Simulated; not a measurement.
TiRu:

```
CELL_PARAMETERS angstrom
3.06700 0.00000 0.00000
0.00000 3.06700 0.00000
0.00000 0.00000 3.06700
ATOMIC_POSITIONS crystal
Ru 0.00000 0.00000 0.00000
Ti 0.50000 0.50000 0.50000
```

Base run:

```yaml
Program: an electronic-structure code
Functional: HF
Potentials_or_basis: built-in PAW
Cutoff: "420 eV (not typed: the program's choice for these potentials)"
k_mesh: 5 × 5 × 5
Occupations: fermi-dirac, width 0.05 eV
Spin: no spin polarisation
```

Its results: band gap on the k mesh 6.20 eV, indirect (least direct gap 8.26 eV); pressure 10.7 GPa.

Task: The run is repeated on the same cell with these changes: functional from HF to HSE06. What comes out?

Result: Band gap on the k mesh none (metal or under the smearing width); pressure -2.6 GPa.

Caveats: some runs use coarse meshes; the PAW data sets come from PBE, with cores solved anew for the run's functional, which leaves a small shift of forces and pressure; the thresholds are loose for stress; odd divisions of the mesh miss points on the zone boundary, where band edges often lie, so the gap on the mesh can be too wide (some runs).

A k mesh can miss the band edges.

Wall times with 2 atoms in the input: HF single point, 15 s; HSE06 band structure, 33 s. They ran on one NVIDIA H100 GPU, with 2 threads of AMD EPYC 7R13 (Zen 3). Each time covers all that its run computed. The hosts were shared with other jobs. The program was a development build.
